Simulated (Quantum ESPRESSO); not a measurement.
# RbAu (Pm-3m) in Quantum ESPRESSO: equation of state

How stiff is RbAu in PBE, and what volume does it want? The cell is scaled to several volumes.

Program: Quantum ESPRESSO 7.5. These are calculated values, not measurements. Logs are shortened: lines on timing, memory, paths and dates and some standing lists are left out, and cuts for length are marked.

### Step 1. The structure

Symmetry: Pm-3m, No. 221, cubic system. The conventional cell has a = 4.098 Å, b = 4.098 Å, c = 4.098 Å, α = 90.00°, β = 90.00°, γ = 90.00°. Au (site symmetry m-3m) has 8 Rb at 3.55 Å as nearest neighbours. Rb (site symmetry m-3m) has 8 Au at 3.55 Å as nearest neighbours.

### Step 2. Single point, PBE, 32.35 Å³/atom

File pw.in:

```
&CONTROL
  calculation = 'scf'
  prefix = 'pwscf'
  outdir = './tmp'
  pseudo_dir = './pseudo'
  tprnfor = .true.
  tstress = .true.
  disk_io = 'nowf'
/
&SYSTEM
  ibrav = 0
  nat = 2
  ntyp = 2
  ecutwfc = 60
  nbnd = 21
  occupations = 'smearing'
  smearing = 'fd'
  degauss = 0.00367493
/
&ELECTRONS
  conv_thr = 4d-10
  electron_maxstep = 120
  mixing_beta = 0.5
/
ATOMIC_SPECIES
Au   196.9666 Au_ONCV_PBE-1.0.oncvpsp.upf
Rb    85.4678 Rb_ONCV_PBE-1.0.oncvpsp.upf
CELL_PARAMETERS angstrom
   4.0143438735    0.0000000000    0.0000000000
   0.0000000000    4.0143438735    0.0000000000
   0.0000000000    0.0000000000    4.0143438735
ATOMIC_POSITIONS crystal
Au     0.0000000000    0.0000000000    0.0000000000
Rb     0.5000000000    0.5000000000    0.5000000000
K_POINTS automatic
7 7 7 0 0 0
```

Potentials or basis: SSSP 1.3 efficiency PBE.

Command:

```
$ OMP_NUM_THREADS=1 pw.x -in pw.in > pw.out
```

pw.out:

```text
This program is part of the open-source Quantum ESPRESSO suite
     for quantum simulation of materials; please cite
[... 9 lines left out ...]
     --------------------
     sticks:   dense  smooth     PW     G-vecs:    dense   smooth      PW
     Sum        1101    1101    325                27369    27369    4337

     Using Slab Decomposition

     bravais-lattice index     =            0
     lattice parameter (alat)  =       7.5860  a.u.
     unit-cell volume          =     436.5564 (a.u.)^3
     number of atoms/cell      =            2
     number of atomic types    =            2
     number of electrons       =        28.00
     number of Kohn-Sham states=           21
     kinetic-energy cutoff     =      60.0000  Ry
     charge density cutoff     =     240.0000  Ry
     scf convergence threshold =      4.0E-10
     mixing beta               =       0.5000
     number of iterations used =            8  plain     mixing
     Exchange-correlation= PBE
                           (   1   4   3   4   0   0   0)

     celldm(1)=   7.586010  celldm(2)=   0.000000  celldm(3)=   0.000000
     celldm(4)=   0.000000  celldm(5)=   0.000000  celldm(6)=   0.000000

     crystal axes: (cart. coord. in units of alat)
               a(1) = (   1.000000   0.000000   0.000000 )
               a(2) = (   0.000000   1.000000   0.000000 )
               a(3) = (   0.000000   0.000000   1.000000 )

     reciprocal axes: (cart. coord. in units 2 pi/alat)
               b(1) = (  1.000000  0.000000  0.000000 )
               b(2) = (  0.000000  1.000000  0.000000 )
               b(3) = (  0.000000  0.000000  1.000000 )

     PseudoPot. # 1 for Au read from file:
     Au_ONCV_PBE-1.0.oncvpsp.upf
     Pseudo is Norm-conserving, Zval = 19.0
     Generated using ONCVPSP code by D. R. Hamann
     Using radial grid of 1278 points,  8 beta functions with:
                l(1) =   0
                l(2) =   0
                l(3) =   1
                l(4) =   1
                l(5) =   2
                l(6) =   2
                l(7) =   3
                l(8) =   3

     PseudoPot. # 2 for Rb read from file:
     Rb_ONCV_PBE-1.0.oncvpsp.upf
     Pseudo is Norm-conserving, Zval =  9.0
     Generated using ONCVPSP code by D. R. Hamann
     Using radial grid of 2308 points,  6 beta functions with:
                l(1) =   0
                l(2) =   0
                l(3) =   1
                l(4) =   1
                l(5) =   2
                l(6) =   2

     atomic species   valence    mass     pseudopotential
     Au               19.00   196.96660     Au( 1.00)
     Rb                9.00    85.46780     Rb( 1.00)

     48 Sym. Ops., with inversion, found

   Cartesian axes

     site n.     atom                  positions (alat units)
         1        Au     tau(   1) = (   0.0000000   0.0000000   0.0000000  )
         2        Rb     tau(   2) = (   0.5000000   0.5000000   0.5000000  )

     number of k points=    20  Fermi-Dirac smearing, width (Ry)=  0.0037
                       cart. coord. in units 2pi/alat
        k(    1) = (   0.0000000   0.0000000   0.0000000), wk =   0.0058309
        k(    2) = (   0.0000000   0.0000000   0.1428571), wk =   0.0349854
        k(    3) = (   0.0000000   0.0000000   0.2857143), wk =   0.0349854
        k(    4) = (   0.0000000   0.0000000   0.4285714), wk =   0.0349854
        k(    5) = (   0.0000000   0.1428571   0.1428571), wk =   0.0699708
        k(    6) = (   0.0000000   0.1428571   0.2857143), wk =   0.1399417
[... 12 lines left out ...]
        k(   19) = (   0.2857143   0.4285714   0.4285714), wk =   0.1399417
        k(   20) = (   0.4285714   0.4285714   0.4285714), wk =   0.0466472

     Dense  grid:    27369 G-vectors     FFT dimensions: (  40,  40,  40)

     Initial potential from superposition of free atoms

     starting charge      27.9751, renormalised to      28.0000
     Starting wfcs are   15 randomized atomic wfcs +    6 random wfcs

     Self-consistent Calculation

     iteration #  1     ecut=    60.00 Ry     beta= 0.50
     Davidson diagonalization with overlap
     ethr =  1.00E-02,  avg # of iterations =  5.0

     Threshold (ethr) on eigenvalues was too large:
     Diagonalizing with lowered threshold

     Davidson diagonalization with overlap
     ethr =  3.61E-04,  avg # of iterations =  2.2

     total energy              =    -323.60105357 Ry
     estimated scf accuracy    <       0.09725654 Ry

     iteration #  2     ecut=    60.00 Ry     beta= 0.50
     Davidson diagonalization with overlap
     ethr =  3.47E-04,  avg # of iterations =  4.0

     total energy              =    -323.62760110 Ry
     estimated scf accuracy    <       0.02408004 Ry

     iteration #  3     ecut=    60.00 Ry     beta= 0.50
     Davidson diagonalization with overlap
     ethr =  8.60E-05,  avg # of iterations =  2.2

     total energy              =    -323.63222641 Ry
     estimated scf accuracy    <       0.00092621 Ry

     iteration #  4     ecut=    60.00 Ry     beta= 0.50
     Davidson diagonalization with overlap
     ethr =  3.31E-06,  avg # of iterations =  6.8

     total energy              =    -323.63237646 Ry
     estimated scf accuracy    <       0.00002351 Ry

     iteration #  5     ecut=    60.00 Ry     beta= 0.50
     Davidson diagonalization with overlap
     ethr =  8.40E-08,  avg # of iterations =  2.0

     total energy              =    -323.63238378 Ry
     estimated scf accuracy    <       0.00000334 Ry

     iteration #  6     ecut=    60.00 Ry     beta= 0.50
     Davidson diagonalization with overlap
     ethr =  1.19E-08,  avg # of iterations =  2.0

     total energy              =    -323.63238437 Ry
     estimated scf accuracy    <       0.00000026 Ry

     iteration #  7     ecut=    60.00 Ry     beta= 0.50
     Davidson diagonalization with overlap
     ethr =  9.21E-10,  avg # of iterations =  2.0

     total energy              =    -323.63238444 Ry
     estimated scf accuracy    <       0.00000007 Ry

     iteration #  8     ecut=    60.00 Ry     beta= 0.50
     Davidson diagonalization with overlap
     ethr =  2.59E-10,  avg # of iterations =  2.0

     End of self-consistent calculation

          k = 0.0000 0.0000 0.0000 (  3407 PWs)   bands (ev):

   -96.3673 -47.6920 -47.6920 -47.6920 -19.0217  -2.9803  -2.9803  -2.9803
     3.8682   4.7744   4.7744   5.3486   5.3486   5.3486  12.7192  12.7192
    14.5837  14.5837  14.5837  17.0735  17.4768

          k = 0.0000 0.0000 0.1429 (  3423 PWs)   bands (ev):

   -96.3673 -47.6922 -47.6920 -47.6920 -19.0163  -3.0883  -2.9745  -2.9745
     4.1390   4.7962   4.8699   5.3365   5.3365   5.3565  12.0405  12.7009
    14.1393  14.1393  14.3915  17.0263  17.5915

          k = 0.0000 0.0000 0.2857 (  3455 PWs)   bands (ev):

   -96.3673 -47.6927 -47.6920 -47.6920 -19.0039  -3.3157  -2.9616  -2.9616
     4.7504   4.8459   5.2229   5.3106   5.3106   5.3744  10.2375  12.6567
    13.4315  13.4315  15.3431  16.9212  18.7013

          k = 0.0000 0.0000 0.4286 (  3430 PWs)   bands (ev):

   -96.3673 -47.6931 -47.6919 -47.6919 -18.9940  -3.4852  -2.9511  -2.9511
     4.8868   5.0241   5.2910   5.2910   5.3889   6.1512   8.5346  12.6179
    12.9949  12.9949  16.8380  17.1225  18.5275

          k = 0.0000 0.1429 0.1429 (  3411 PWs)   bands (ev):

   -96.3673 -47.6922 -47.6922 -47.6920 -19.0109  -3.0978  -3.0575  -2.9678
     4.3708   4.8535   4.9233   5.3095   5.3302   5.3660  12.0240  12.1771
    13.3562  13.9683  15.2661  16.6249  16.9631

          k = 0.0000 0.1429 0.2857 (  3425 PWs)   bands (ev):

   -96.3673 -47.6927 -47.6922 -47.6919 -18.9988  -3.2984  -3.0516  -2.9525
     4.7948   4.9525   5.1743   5.2770   5.3596   5.4347  10.3607  12.2847
    13.2358  13.5715  15.8215  16.4693  17.4303

          k = 0.0000 0.1429 0.4286 (  3427 PWs)   bands (ev):

   -96.3673 -47.6931 -47.6921 -47.6919 -18.9891  -3.4601  -3.0347  -2.9403
     4.8950   5.0974   5.2006   5.2620   5.3438   6.2076   8.8389  12.4560
    12.9272  13.2695  16.4937  17.2354  18.1936

          k = 0.0000 0.2857 0.2857 (  3431 PWs)   bands (ev):

   -96.3673 -47.6927 -47.6927 -47.6919 -18.9873  -3.2803  -3.2230  -2.9321
     4.8052   5.0651   5.2213   5.2731   5.3077   5.7897  10.4268  11.3457
    13.4383  13.8623  15.9870  16.4278  16.8420

          k = 0.0000 0.2857 0.4286 (  3423 PWs)   bands (ev):

   -96.3673 -47.6931 -47.6926 -47.6919 -18.9781  -3.4026  -3.2151  -2.9156
     4.8191   5.0114   5.1972   5.2462   5.3874   6.3414   9.6357  11.4966
    13.2857  14.0252  15.9444  17.2025  17.4000

          k = 0.0000 0.4286 0.4286 (  3440 PWs)   bands (ev):

   -96.3673 -47.6930 -47.6930 -47.6919 -18.9692  -3.3596  -3.3488  -2.8956
     4.7468   4.8946   5.1501   5.1666   5.5803   6.5608  10.4505  10.7591
    13.0395  14.9894  15.6458  17.2535  17.3404

          k = 0.1429 0.1429 0.1429 (  3431 PWs)   bands (ev):

   -96.3673 -47.6922 -47.6922 -47.6922 -19.0056  -3.0996  -3.0509  -3.0509
     4.5877   4.9363   4.9363   5.2989   5.2989   5.3713  12.1891  12.1891
    12.3281  14.4704  14.4704  17.3118  17.5722

          k = 0.1429 0.1429 0.2857 (  3437 PWs)   bands (ev):

   -96.3673 -47.6927 -47.6922 -47.6922 -18.9938  -3.2816  -3.0477  -3.0361
     4.9464   4.9657   5.1745   5.2763   5.3011   5.4974  10.5387  12.1922
    12.8208  13.5930  15.3326  16.8056  17.7917

          k = 0.1429 0.1429 0.4286 (  3440 PWs)   bands (ev):

   -96.3673 -47.6931 -47.6921 -47.6921 -18.9842  -3.4378  -3.0246  -3.0241
     4.9895   5.0803   5.1587   5.2595   5.3101   6.2420   9.1011  12.1480
    13.1692  13.3159  15.8680  17.2945  17.9220

          k = 0.1429 0.2857 0.2857 (  3415 PWs)   bands (ev):

   -96.3673 -47.6927 -47.6927 -47.6921 -18.9824  -3.2623  -3.2152  -3.0192
     4.9605   5.0940   5.2128   5.2690   5.2781   5.8084  10.7031  11.2390
    12.9528  13.7749  15.1233  17.0001  17.6637

          k = 0.1429 0.2857 0.4286 (  3424 PWs)   bands (ev):

   -96.3673 -47.6931 -47.6926 -47.6921 -18.9732  -3.3871  -3.2056  -3.0007
     4.9641   5.0225   5.2001   5.2255   5.3892   6.3747   9.7541  11.2803
    13.4959  13.7149  15.3809  16.5075  17.9213

          k = 0.1429 0.4286 0.4286 (  3419 PWs)   bands (ev):

   -96.3673 -47.6930 -47.6930 -47.6921 -18.9643  -3.3494  -3.3406  -2.9815
     4.9127   4.9488   5.1542   5.1707   5.5816   6.6272  10.3366  10.5292
    13.3468  14.1071  15.6974  15.8585  18.1118

          k = 0.2857 0.2857 0.2857 (  3422 PWs)   bands (ev):

   -96.3673 -47.6926 -47.6926 -47.6926 -18.9712  -3.2300  -3.1977  -3.1977
     5.0815   5.2043   5.2043   5.2802   5.2802   6.0286  10.9694  10.9694
    11.9276  14.6071  14.6071  16.1150  19.1544

          k = 0.2857 0.2857 0.4286 (  3414 PWs)   bands (ev):

   -96.3673 -47.6930 -47.6926 -47.6926 -18.9621  -3.3523  -3.1845  -3.1835
     5.0320   5.1700   5.2068   5.2740   5.4195   6.5404   9.9658  10.7364
    12.6038  14.4663  14.9176  15.8545  18.4923

          k = 0.2857 0.4286 0.4286 (  3421 PWs)   bands (ev):

   -96.3673 -47.6930 -47.6930 -47.6926 -18.9532  -3.3261  -3.3221  -3.1663
     5.0522   5.1672   5.1744   5.3079   5.5838   6.8985  10.0421  10.0603
    12.0093  14.4531  15.8259  15.8956  18.6371

          k = 0.4286 0.4286 0.4286 (  3430 PWs)   bands (ev):

   -96.3673 -47.6930 -47.6930 -47.6930 -18.9443  -3.3075  -3.3071  -3.3071
     5.1318   5.1823   5.1823   5.5844   5.5844   7.4656   9.7198   9.7198
    10.4482  15.9161  16.1103  16.1103  18.9920

     the Fermi energy is     8.0070 ev

!    total energy              =    -323.63238445 Ry
     estimated scf accuracy    <          2.2E-10 Ry
     smearing contrib. (-TS)   =      -0.00000008 Ry
     internal energy E=F+TS    =    -323.63238437 Ry

     The total energy is F=E-TS. E is the sum of the following terms:
     one-electron contribution =    -186.75748386 Ry
     hartree contribution      =      97.43180225 Ry
     xc contribution           =     -32.83748651 Ry
     ewald contribution        =    -201.46921625 Ry

     convergence has been achieved in   8 iterations

     Forces acting on atoms (cartesian axes, Ry/au):

     atom    1 type  1   force =     0.00000000    0.00000000    0.00000000
     atom    2 type  2   force =     0.00000000    0.00000000    0.00000000

     Total force =     0.000000     Total SCF correction =     0.000000

     Computing stress (Cartesian axis) and pressure

          total   stress  (Ry/bohr**3)                   (kbar)     P=       21.28
   0.00014469   0.00000000   0.00000000           21.28        0.00        0.00
   0.00000000   0.00014469   0.00000000            0.00       21.28        0.00
   0.00000000   0.00000000   0.00014469            0.00        0.00       21.28

=------------------------------------------------------------------------------=
   JOB DONE.
=------------------------------------------------------------------------------=
```

It took 19 s on 1 thread of Arm Neoverse V1, shared host; peak memory 0.09 GiB.

Results:

```
Free energy            : -4403.2429 eV
Pressure               : 2.1 GPa
Band gap on the k mesh : 1.07 eV, indirect (least direct gap 2.25 eV)
```

Caveat: spin-orbit coupling is left out, which moves the levels of the heavy elements; an odd mesh through Γ misses points on the zone boundary, where band edges often lie.

### Step 3. Single point, PBE, 33.03 Å³/atom

Changes to pw.in since step 2:

```diff
@@ -28,5 +28,5 @@
 CELL_PARAMETERS angstrom
-   4.0143438735    0.0000000000    0.0000000000
-   0.0000000000    4.0143438735    0.0000000000
-   0.0000000000    0.0000000000    4.0143438735
+   4.0426148322    0.0000000000    0.0000000000
+   0.0000000000    4.0426148322    0.0000000000
+   0.0000000000    0.0000000000    4.0426148322
 ATOMIC_POSITIONS crystal
```

Potentials or basis: SSSP 1.3 efficiency PBE.

Command:

```
$ OMP_NUM_THREADS=1 pw.x -in pw.in > pw.out
```

Run time: 20 s. Hardware: 1 thread of Arm Neoverse V1, shared host; peak memory 0.09 GiB.

It converged, with:

```
Free energy            : -4403.2594 eV
Pressure               : 1.7 GPa
Band gap on the k mesh : 1.08 eV, indirect (least direct gap 2.29 eV)
```

Caveat: spin-orbit coupling is left out, which moves the levels of the heavy elements; an odd mesh through Γ misses points on the zone boundary, where band edges often lie.

### Step 4. Single point, PBE, 33.72 Å³/atom

Changes to pw.in since step 3:

```diff
@@ -28,5 +28,5 @@
 CELL_PARAMETERS angstrom
-   4.0426148322    0.0000000000    0.0000000000
-   0.0000000000    4.0426148322    0.0000000000
-   0.0000000000    0.0000000000    4.0426148322
+   4.0704958156    0.0000000000    0.0000000000
+   0.0000000000    4.0704958156    0.0000000000
+   0.0000000000    0.0000000000    4.0704958156
 ATOMIC_POSITIONS crystal
```

Command:

```
$ OMP_NUM_THREADS=1 pw.x -in pw.in > pw.out
```

It took 20 s on 1 thread of Arm Neoverse V1, shared host; peak memory 0.09 GiB.

The run converged. Its results:

```yaml
Free_energy: -4403.2724 eV
Pressure: 1.3 GPa
Band_gap_on_the_k_mesh: 1.09 eV, indirect (least direct gap 2.32 eV)
```

Caveat: spin-orbit coupling is left out, which moves the levels of the heavy elements; an odd mesh through Γ misses points on the zone boundary, where band edges often lie.

### Step 5. Single point, PBE, 34.41 Å³/atom

Changes to pw.in since step 4:

```diff
@@ -28,5 +28,5 @@
 CELL_PARAMETERS angstrom
-   4.0704958156    0.0000000000    0.0000000000
-   0.0000000000    4.0704958156    0.0000000000
-   0.0000000000    0.0000000000    4.0704958156
+   4.0980000000    0.0000000000    0.0000000000
+   0.0000000000    4.0980000000    0.0000000000
+   0.0000000000    0.0000000000    4.0980000000
 ATOMIC_POSITIONS crystal
```

Command:

```
$ OMP_NUM_THREADS=1 pw.x -in pw.in > pw.out
```

Wall time 20 s (1 thread of Arm Neoverse V1, shared host); peak memory 0.09 GiB.

The run converged. Its results:

- Free energy: -4403.2821 eV
- Pressure: 0.9 GPa
- Band gap on the k mesh: 1.11 eV, indirect (least direct gap 2.35 eV)

Caveat: spin-orbit coupling is left out, which moves the levels of the heavy elements; an odd mesh through Γ misses points on the zone boundary, where band edges often lie.

### Step 6. Single point, PBE, 35.10 Å³/atom

Changes to pw.in since step 5:

```diff
@@ -28,5 +28,5 @@
 CELL_PARAMETERS angstrom
-   4.0980000000    0.0000000000    0.0000000000
-   0.0000000000    4.0980000000    0.0000000000
-   0.0000000000    0.0000000000    4.0980000000
+   4.1251398638    0.0000000000    0.0000000000
+   0.0000000000    4.1251398638    0.0000000000
+   0.0000000000    0.0000000000    4.1251398638
 ATOMIC_POSITIONS crystal
```

Potentials or basis: SSSP 1.3 efficiency PBE.

Command:

```
$ OMP_NUM_THREADS=1 pw.x -in pw.in > pw.out
```

Run time: 22 s. Hardware: 1 thread of Arm Neoverse V1, shared host; peak memory 0.1 GiB.

It converged, with:

| Property | Result |
| --- | --- |
| Free energy | -4403.2890 eV |
| Pressure | 0.6 GPa |
| Band gap on the k mesh | 1.12 eV, indirect (least direct gap 2.39 eV) |

Caveat: spin-orbit coupling is left out, which moves the levels of the heavy elements; an odd mesh through Γ misses points on the zone boundary, where band edges often lie.

### Step 7. Single point, PBE, 35.79 Å³/atom

Changes to pw.in since step 6:

```diff
@@ -28,5 +28,5 @@
 CELL_PARAMETERS angstrom
-   4.1251398638    0.0000000000    0.0000000000
-   0.0000000000    4.1251398638    0.0000000000
-   0.0000000000    0.0000000000    4.1251398638
+   4.1519272369    0.0000000000    0.0000000000
+   0.0000000000    4.1519272369    0.0000000000
+   0.0000000000    0.0000000000    4.1519272369
 ATOMIC_POSITIONS crystal
```

Command:

```
$ OMP_NUM_THREADS=1 pw.x -in pw.in > pw.out
```

It took 22 s on 1 thread of Arm Neoverse V1, shared host; peak memory 0.1 GiB.

Results (log left out):

* Free energy: -4403.2933 eV
* Pressure: 0.3 GPa
* Band gap on the k mesh: 1.14 eV, indirect (least direct gap 2.40 eV)

Caveat: spin-orbit coupling is left out, which moves the levels of the heavy elements; an odd mesh through Γ misses points on the zone boundary, where band edges often lie.

### Step 8. Single point, PBE, 36.47 Å³/atom

Changes to pw.in since step 7:

```diff
@@ -28,5 +28,5 @@
 CELL_PARAMETERS angstrom
-   4.1519272369    0.0000000000    0.0000000000
-   0.0000000000    4.1519272369    0.0000000000
-   0.0000000000    0.0000000000    4.1519272369
+   4.1783733463    0.0000000000    0.0000000000
+   0.0000000000    4.1783733463    0.0000000000
+   0.0000000000    0.0000000000    4.1783733463
 ATOMIC_POSITIONS crystal
```

Command:

```
$ OMP_NUM_THREADS=1 pw.x -in pw.in > pw.out
```

Wall time 24 s (1 thread of Arm Neoverse V1, shared host); peak memory 0.09 GiB.

Results (log left out):

* Free energy: -4403.2954 eV
* Pressure: 0.1 GPa
* Band gap on the k mesh: 1.15 eV, indirect (least direct gap 2.41 eV)

Caveat: spin-orbit coupling is left out, which moves the levels of the heavy elements; an odd mesh through Γ misses points on the zone boundary, where band edges often lie.

### Step 9. Equation of state, PBE

Potentials or basis: SSSP 1.3 efficiency PBE.

This step only gathers the single runs of the series.

What came out:

| Property | Result |
| --- | --- |
| Equilibrium volume | 36.80 Å³/atom (rough: see the caveat) |
| Bulk modulus | 12.1 GPa (rough) |

Energy against volume, from the lowest point:
```tsv
volume (Å³/atom)	energy (meV/atom)
32.345	26.23
33.034	17.96
33.722	11.49
34.410	6.61
35.098	3.17
35.786	1.01
36.475	0.00
```

Caveat: the minimum lies near or beyond the end of the volumes run.
